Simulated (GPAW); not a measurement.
# SnPt3 (Pm-3m) in GPAW: further runs

Aim: see how the results for SnPt3 move with the level of theory and the settings. Levels: PBEsol, PBEsol+D3, PBEsol+D3(BJ), PBEsol+D3(BJ)+ATM, PBEsol+D4. Tasks: relaxation of cell and atoms.

All numbers are computed with GPAW 26.7.0; they aren't measurements. Logs are shortened: lines on timing, memory, paths and dates and some standing lists are left out, and cuts for length are marked. The log counts tension as positive stress, the text compression.

**1. The crystal as given**

It takes space group Pm-3m (No. 221, cubic). Conventional cell: a = 4.000 Å, b = 4.000 Å, c = 4.000 Å, α = 90.00°, β = 90.00°, γ = 90.00°. Around Pt (site symmetry 4/mmm) lie 8 Pt at 2.83 Å and 4 Sn at 2.83 Å. Sn (site symmetry m-3m) is surrounded by 12 Pt at 2.83 Å.

**2. Relaxation of cell and atoms, PBEsol**

run.py reads:

```python
from ase import Atoms
from ase.filters import FrechetCellFilter
from ase.io import write
from ase.optimize import BFGS
from gpaw import GPAW, PW, setup_paths

setup_paths.insert(0, '.')

atoms = Atoms(['Pt', 'Pt', 'Pt', 'Sn'],
              cell=[[4.0, 0.0, 0.0],
                    [0.0, 4.0, 0.0],
                    [0.0, 0.0, 4.0]],
              scaled_positions=[[0.5, 0.5, 0.0],
                                [0.5, 0.0, 0.5],
                                [0.0, 0.5, 0.5],
                                [0.0, 0.0, 0.0]],
              pbc=True)

calc = GPAW(mode=PW(600),
            xc='PBEsol',
            kpts={'size': (6, 6, 6), 'gamma': True},
            occupations={'name': 'fermi-dirac', 'width': 0.05},
            nbands=52,
            convergence={'density': 1e-05, 'forces': 0.0001},
            maxiter=150,
            txt='gpaw.txt')
atoms.calc = calc
opt = BFGS(FrechetCellFilter(atoms), trajectory='relax.traj', logfile='-')
done = opt.run(fmax=0.02, steps=60)
calc.write('gs.gpw')
write('result.traj', atoms)
print('Converged:', done)
print('Cell:', atoms.cell.cellpar().round(4))
print('Volume:', round(atoms.get_volume(), 4))
print(atoms.get_scaled_positions().round(5))
```

Potentials or basis: PAW data sets generated in the run's folder for this functional, pw.

Command:

```console
$ gpaw-setup -f PBEsol Pt Sn
$ OMP_NUM_THREADS=1 python run.py
```

gpaw.txt:

```text
__  _  _
 | _ |_)|_||  |
 |__||  | ||/\| - 26.7.0

Input parameters:
  mode=PW(ecut=600.0),
  convergence={'density': 1e-05, 'forces': 0.0001},
  kpts=MonkhorstPack(size=(6, 6, 6), gamma=True),
  maxiter=150,
  nbands=52,
  occupations=Occupations(name='fermi-dirac', width=0.05),
  xc=XC(name='PBEsol')

Diagonalizing LCAO Hamiltonian
Converting LCAO to pw mode
   .---------.
  /|         |
 * |         |
 |Pt         |
 | |  Pt     |
 | .---------.
 |/    Pt   /
 Sn--------*

Atoms  # Å, Bohr magnetons
|   | symbol |        x |        y |        z |    initial magnetic moments |
|---|--------|----------|----------|----------|-----------------------------|
| 0 |     Pt | 2.000000 | 2.000000 | 0.000000 | ( 0.0000,  0.0000,  0.0000) |
| 1 |     Pt | 2.000000 | 0.000000 | 2.000000 | ( 0.0000,  0.0000,  0.0000) |
| 2 |     Pt | 0.000000 | 2.000000 | 2.000000 | ( 0.0000,  0.0000,  0.0000) |
| 3 |     Sn | 0.000000 | 0.000000 | 0.000000 | ( 0.0000,  0.0000,  0.0000) |

Unit cell  # Å
| periodic |        x |        y |        z |  lengths |    angles |
|----------|----------|----------|----------|----------|-----------|
|      yes | 4.000000 | 0.000000 | 0.000000 | 4.000000 | 90.000000 |
|      yes | 0.000000 | 4.000000 | 0.000000 | 4.000000 | 90.000000 |
|      yes | 0.000000 | 0.000000 | 4.000000 | 4.000000 | 90.000000 |

Number of symmetries: 48
Symmetry operations  # r_c * U_cc + t_c -> r_c
|    | kind |            matrix            |
|----|------|------------------------------|
|  0 |  E   |  1, 0, 0,  0, 1, 0,  0, 0, 1 |
|  1 |  σ   |  1, 0, 0,  0, 1, 0,  0, 0,-1 |
|  2 |  σ   |  1, 0, 0,  0, 0, 1,  0, 1, 0 |
|  3 |  C4  |  1, 0, 0,  0, 0, 1,  0,-1, 0 |
|  4 |  C4  |  1, 0, 0,  0, 0,-1,  0, 1, 0 |
|  5 |  σ   |  1, 0, 0,  0, 0,-1,  0,-1, 0 |
|  6 |  σ   |  1, 0, 0,  0,-1, 0,  0, 0, 1 |
|  7 |  C2  |  1, 0, 0,  0,-1, 0,  0, 0,-1 |
|  8 |  σ   |  0, 1, 0,  1, 0, 0,  0, 0, 1 |
[... 174 lines left out ...]
SCF iterations
|iter     | |      energy | eigst |  dens |force |
|---------|-|-------------|-------|-------|------|
|iter:   1| |  -28.884340 | +0.55 |       |      |
|iter:   2| |  -28.953641 | -1.62 | -1.31 |      |
|iter:   3| |-390144.061124 | +5.26 | -1.29 |      |
|iter:   4| |  -19.296448 | +2.91 | +1.22 |      |
|iter:   5| |  -25.326303 | +1.39 | -0.84 |      |
|iter:   6| |  -28.021174 | -0.72 | -1.44 |      |
|iter:   7| |  -27.991037 | -2.46 | -2.03 |      |
|iter:   8| |  -27.935662 | -3.00 | -2.22 |      |
|iter:   9| |  -27.961331 | -3.57 | -2.96 |      |
|iter:  10| |  -27.982129 | -3.13 | -2.82 |      |
|iter:  11| |  -27.982368c| -4.30 | -2.92 |      |
|iter:  12| |  -27.981367c| -4.45 | -3.06 |      |
|iter:  13| |  -27.981479c| -5.74 | -3.49 |      |
[... 76 lines left out ...]
| 0 |     Pt | 2.000548 | 2.000548 | 0.000000 | ( 0.0000,  0.0000,  0.0000) |
| 1 |     Pt | 2.000548 | 0.000000 | 2.000548 | ( 0.0000,  0.0000,  0.0000) |
| 2 |     Pt | 0.000000 | 2.000548 | 2.000548 | ( 0.0000,  0.0000,  0.0000) |
| 3 |     Sn | 0.000000 | 0.000000 | 0.000000 | ( 0.0000,  0.0000,  0.0000) |

Unit cell  # Å
| periodic |        x |        y |        z |  lengths |    angles |
|----------|----------|----------|----------|----------|-----------|
|      yes | 4.001096 | 0.000000 | 0.000000 | 4.001096 | 90.000000 |
|      yes | 0.000000 | 4.001096 | 0.000000 | 4.001096 | 90.000000 |
|      yes | 0.000000 | 0.000000 | 4.001096 | 4.001096 | 90.000000 |

Number of symmetries: 48
Symmetry operations  # r_c * U_cc + t_c -> r_c
|    | kind |            matrix            |
|----|------|------------------------------|
|  0 |  E   |  1, 0, 0,  0, 1, 0,  0, 0, 1 |
|  1 |  σ   |  1, 0, 0,  0, 1, 0,  0, 0,-1 |
|  2 |  σ   |  1, 0, 0,  0, 0, 1,  0, 1, 0 |
|  3 |  C4  |  1, 0, 0,  0, 0, 1,  0,-1, 0 |
|  4 |  C4  |  1, 0, 0,  0, 0,-1,  0, 1, 0 |
|  5 |  σ   |  1, 0, 0,  0, 0,-1,  0,-1, 0 |
|  6 |  σ   |  1, 0, 0,  0,-1, 0,  0, 0, 1 |
|  7 |  C2  |  1, 0, 0,  0,-1, 0,  0, 0,-1 |
|  8 |  σ   |  0, 1, 0,  1, 0, 0,  0, 0, 1 |
[... 174 lines left out ...]
SCF iterations
|iter     | |      energy | eigst |  dens |force |
|---------|-|-------------|-------|-------|------|
|iter:   1| |  -27.982249 | -4.05 |       |      |
|iter:   2| |  -27.982223 | -6.73 | -3.27 |      |
|iter:   3| |  -27.982153c| -6.00 | -3.33 |      |
|iter:   4| |  -27.982154c| -7.17 | -4.09 |      |
|iter:   5| |  -27.982156c| -7.37 | -4.39 |      |
|iter:   6| |  -27.982156c| -7.95c| -4.79 |      |
|iter:   7| |  -27.982156c| -8.86c| -5.69c|      |
|iter:   8| |  -27.982156c| -9.52c| -6.13c|-24.25c|

Converged in 8 steps
Energy contributions relative to reference atoms: (reference = -1668642.676349)
[... 43 lines left out ...]
Stress tensor  # eV/Ang^3
|         x |         y |         z |
|-----------|-----------|-----------|
| -0.003612 | -0.000000 |  0.000000 |
| -0.000000 | -0.003612 |  0.000000 |
|  0.000000 |  0.000000 | -0.003612 |

Forces  # eV/Ang
|        x |        y |        z |
|----------|----------|----------|
|  0.00000 |  0.00000 | -0.00000 |  # Pt   0
|  0.00000 | -0.00000 |  0.00000 |  # Pt   1
| -0.00000 |  0.00000 |  0.00000 |  # Pt   2
| -0.00000 | -0.00000 | -0.00000 |  # Sn   3

Interpolating wave functions to new cell

         Pt
            Pt
              Pt
       Sn

Atoms  # Å, Bohr magnetons
|   | symbol |         x |        y |         z |    initial magnetic moments |
|---|--------|-----------|----------|-----------|-----------------------------|
| 0 |     Pt |  2.002228 | 2.002228 | -0.000000 | ( 0.0000,  0.0000,  0.0000) |
| 1 |     Pt |  2.002228 | 0.000000 |  2.002228 | ( 0.0000,  0.0000,  0.0000) |
| 2 |     Pt |  0.000000 | 2.002228 |  2.002228 | ( 0.0000,  0.0000,  0.0000) |
| 3 |     Sn | -0.000000 | 0.000000 |  0.000000 | ( 0.0000,  0.0000,  0.0000) |

Unit cell  # Å
| periodic |         x |         y |         z |  lengths |    angles |
|----------|-----------|-----------|-----------|----------|-----------|
|      yes |  4.004456 |  0.000000 |  0.000000 | 4.004456 | 90.000000 |
|      yes |  0.000000 |  4.004456 | -0.000000 | 4.004456 | 90.000000 |
|      yes | -0.000000 | -0.000000 |  4.004456 | 4.004456 | 90.000000 |

Number of symmetries: 48
Symmetry operations  # r_c * U_cc + t_c -> r_c
|    | kind |            matrix            |
|----|------|------------------------------|
|  0 |  E   |  1, 0, 0,  0, 1, 0,  0, 0, 1 |
|  1 |  σ   |  1, 0, 0,  0, 1, 0,  0, 0,-1 |
|  2 |  σ   |  1, 0, 0,  0, 0, 1,  0, 1, 0 |
|  3 |  C4  |  1, 0, 0,  0, 0, 1,  0,-1, 0 |
|  4 |  C4  |  1, 0, 0,  0, 0,-1,  0, 1, 0 |
|  5 |  σ   |  1, 0, 0,  0, 0,-1,  0,-1, 0 |
|  6 |  σ   |  1, 0, 0,  0,-1, 0,  0, 0, 1 |
|  7 |  C2  |  1, 0, 0,  0,-1, 0,  0, 0,-1 |
|  8 |  σ   |  0, 1, 0,  1, 0, 0,  0, 0, 1 |
[... 231 lines left out ...]
Stress tensor  # eV/Ang^3
|         x |         y |         z |
|-----------|-----------|-----------|
| -0.000017 | -0.000000 |  0.000000 |
| -0.000000 | -0.000017 |  0.000000 |
|  0.000000 |  0.000000 | -0.000017 |

Forces  # eV/Ang
|        x |        y |       z |
|----------|----------|---------|
|  0.00000 |  0.00000 | 0.00000 |  # Pt   0
|  0.00000 |  0.00000 | 0.00000 |  # Pt   1
| -0.00000 |  0.00000 | 0.00000 |  # Pt   2
| -0.00000 | -0.00000 | 0.00000 |  # Sn   3

# Writing to gs.gpw (mode='')
```

stdout:

```text
Step          Energy          fmax
BFGS:    0      -27.985823        0.076733
BFGS:    1      -27.986057        0.057846
BFGS:    2      -27.986382        0.000271
Converged: True
Cell: [ 4.0045  4.0045  4.0045 90.     90.     90.    ]
Volume: 64.2141
[[0.5 0.5 0. ]
 [0.5 0.  0.5]
 [0.  0.5 0.5]
 [0.  0.  0. ]]
```

Wall time 58 s (1 thread of AMD EPYC 9R45 (Zen 5), shared host); peak memory 0.26 GiB.

Results:

```
Free energy                            : -27.9864 eV
Relaxed volume                         : 16.05 Å³/atom
Relaxed cell                           : a = 4.004 Å, b = 4.004 Å, c = 4.004 Å, α = 90.00°, β = 90.00°, γ = 90.00°
Space group after relaxing (to 0.05 Å) : Pm-3m (No. 221)
Energy gained by relaxing              : 0.1 meV/atom
Ionic steps                            : 3
Pressure after relaxing                : 0.0 GPa
Band gap on the k mesh                 : none (metal or under the smearing width)
```

The path:
| step | energy change (eV) | largest force (eV/Å) | pressure (GPa) | volume (Å³) |
| --- | --- | --- | --- | --- |
| 1 | 0.0000 | 0.0000 | 0.77 | 64.00 |
| 2 | -0.0002 | 0.0000 | 0.58 | 64.05 |
| 3 | -0.0005 | 0.0000 | 0.00 | 64.21 |

Final structure:
```
CELL_PARAMETERS angstrom
4.00446 0.00000 0.00000
0.00000 4.00446 0.00000
0.00000 0.00000 4.00446
ATOMIC_POSITIONS crystal
Pt 0.50000 0.50000 0.00000
Pt 0.50000 0.00000 0.50000
Pt 0.00000 0.50000 0.50000
Sn 0.00000 0.00000 0.00000
```

Caveat: the real-space grid changes only in steps as the cell moves. Spin-orbit coupling is left out, which matters for the levels of Pt.

**3. Relaxation of cell and atoms, PBEsol+D3**

Changes to run.py since step 2:

```diff
@@ -1,2 +1,3 @@
 from ase import Atoms
+from ase.calculators.mixing import SumCalculator
 from ase.filters import FrechetCellFilter
@@ -4,2 +5,3 @@
 from ase.optimize import BFGS
+from dftd3.ase import DFTD3
 from gpaw import GPAW, PW, setup_paths
@@ -26,3 +28,3 @@
             txt='gpaw.txt')
-atoms.calc = calc
+atoms.calc = SumCalculator([calc, DFTD3(method='pbesol', damping='d3zero')])
 opt = BFGS(FrechetCellFilter(atoms), trajectory='relax.traj', logfile='-')
```

Potentials or basis: PAW data sets generated in the run's folder for this functional, pw.

Command:

```console
$ gpaw-setup -f PBEsol Pt Sn
$ OMP_NUM_THREADS=1 python run.py
```

gpaw.txt:

```text
__  _  _
 | _ |_)|_||  |
 |__||  | ||/\| - 26.7.0

Input parameters:
  mode=PW(ecut=600.0),
  convergence={'density': 1e-05, 'forces': 0.0001},
  kpts=MonkhorstPack(size=(6, 6, 6), gamma=True),
  maxiter=150,
  nbands=52,
  occupations=Occupations(name='fermi-dirac', width=0.05),
  xc=XC(name='PBEsol')

Diagonalizing LCAO Hamiltonian
Converting LCAO to pw mode
   .---------.
  /|         |
 * |         |
 |Pt         |
 | |  Pt     |
 | .---------.
 |/    Pt   /
 Sn--------*

Atoms  # Å, Bohr magnetons
|   | symbol |        x |        y |        z |    initial magnetic moments |
[... 844 lines left out ...]
| 0.00000 |  0.00000 | -0.00000 |  # Pt   2
| 0.00000 | -0.00000 |  0.00000 |  # Sn   3

Interpolating wave functions to new cell
[... 6 lines left out ...]
Atoms  # Å, Bohr magnetons
|   | symbol |         x |         y |         z |    initial magnetic moments |
|---|--------|-----------|-----------|-----------|-----------------------------|
| 0 |     Pt |  1.982853 |  1.982853 | -0.000000 | ( 0.0000,  0.0000,  0.0000) |
| 1 |     Pt |  1.982853 | -0.000000 |  1.982853 | ( 0.0000,  0.0000,  0.0000) |
| 2 |     Pt | -0.000000 |  1.982853 |  1.982853 | ( 0.0000,  0.0000,  0.0000) |
| 3 |     Sn | -0.000000 | -0.000000 | -0.000000 | ( 0.0000,  0.0000,  0.0000) |

Unit cell  # Å
| periodic |        x |         y |         z |  lengths |    angles |
|----------|----------|-----------|-----------|----------|-----------|
|      yes | 3.965707 |  0.000000 | -0.000000 | 3.965707 | 90.000000 |
|      yes | 0.000000 |  3.965707 | -0.000000 | 3.965707 | 90.000000 |
|      yes | 0.000000 | -0.000000 |  3.965707 | 3.965707 | 90.000000 |

Number of symmetries: 48
Symmetry operations  # r_c * U_cc + t_c -> r_c
|    | kind |            matrix            |
|----|------|------------------------------|
|  0 |  E   |  1, 0, 0,  0, 1, 0,  0, 0, 1 |
|  1 |  σ   |  1, 0, 0,  0, 1, 0,  0, 0,-1 |
|  2 |  σ   |  1, 0, 0,  0, 0, 1,  0, 1, 0 |
|  3 |  C4  |  1, 0, 0,  0, 0, 1,  0,-1, 0 |
|  4 |  C4  |  1, 0, 0,  0, 0,-1,  0, 1, 0 |
|  5 |  σ   |  1, 0, 0,  0, 0,-1,  0,-1, 0 |
|  6 |  σ   |  1, 0, 0,  0,-1, 0,  0, 0, 1 |
|  7 |  C2  |  1, 0, 0,  0,-1, 0,  0, 0,-1 |
|  8 |  σ   |  0, 1, 0,  1, 0, 0,  0, 0, 1 |
[... 238 lines left out ...]
Forces  # eV/Ang
|        x |        y |        z |
|----------|----------|----------|
| -0.00000 |  0.00000 |  0.00000 |  # Pt   0
|  0.00000 |  0.00000 |  0.00000 |  # Pt   1
|  0.00000 |  0.00000 |  0.00000 |  # Pt   2
|  0.00000 | -0.00000 | -0.00000 |  # Sn   3

# Writing to gs.gpw (mode='')
```

Wall time 74 s (1 thread of AMD EPYC 9R45 (Zen 5), shared host); peak memory 0.26 GiB.

What came out:

- Free energy: -30.0635 eV
- Relaxed volume: 15.59 Å³/atom
- Relaxed cell: a = 3.966 Å, b = 3.966 Å, c = 3.966 Å, α = 90.00°, β = 90.00°, γ = 90.00°
- Space group after relaxing (to 0.05 Å): Pm-3m (No. 221)
- Energy gained by relaxing: 7.7 meV/atom
- Ionic steps: 4
- Pressure after relaxing: 0.0 GPa
- Band gap on the k mesh: none (metal or under the smearing width)
- Dispersion energy per atom: -0.529 eV

Step by step:
```tsv
step	energy change (eV)	largest force (eV/Å)	pressure (GPa)	volume (Å³)
1	0.0000	0.0000	-5.92	64.00
2	-0.0132	0.0000	-4.55	63.60
3	-0.0309	0.0000	0.23	62.31
4	-0.0310	0.0000	-0.01	62.37
```

Final structure:
```cif
data_structure
_symmetry_space_group_name_H-M 'P 1'
_symmetry_Int_Tables_number 1
_cell_length_a 3.9657
_cell_length_b 3.9657
_cell_length_c 3.9657
_cell_angle_alpha 90.000
_cell_angle_beta 90.000
_cell_angle_gamma 90.000
_cell_volume 62.37
loop_
_atom_site_label
_atom_site_type_symbol
_atom_site_fract_x
_atom_site_fract_y
_atom_site_fract_z
_atom_site_occupancy
Pt1 Pt 0.50000 0.50000 0.00000 1
Pt2 Pt 0.50000 0.00000 0.50000 1
Pt3 Pt 0.00000 0.50000 0.50000 1
Sn1 Sn 0.00000 0.00000 0.00000 1
```

Levels at points of the mesh, in eV from the Fermi level:
| k point | band 29 | band 30 | band 31 | band 32 | band 33 | band 34 |
| --- | --- | --- | --- | --- | --- | --- |
| (0.00, 0.00, 0.00) | -1.36 | -0.51 | 0.06 | 0.06 | 0.06 | 3.14 |
| (0.50, 0.00, 0.00) | -2.54 | -1.25 | 0.07 | 1.94 | 3.91 | 3.91 |
| (0.50, 0.50, 0.00) | -2.25 | -2.07 | -1.69 | 0.87 | 0.87 | 5.14 |
| (0.50, 0.50, 0.50) | -2.25 | -0.94 | -0.42 | -0.42 | -0.42 | 0.98 |

Caveat: the real-space grid changes only in steps as the cell moves; pairwise dispersion overbinds metals, which lowers pressure and volume. The run has no spin-orbit coupling, so splittings on Pt are missing.

(Part 1 of 3 ends here.)
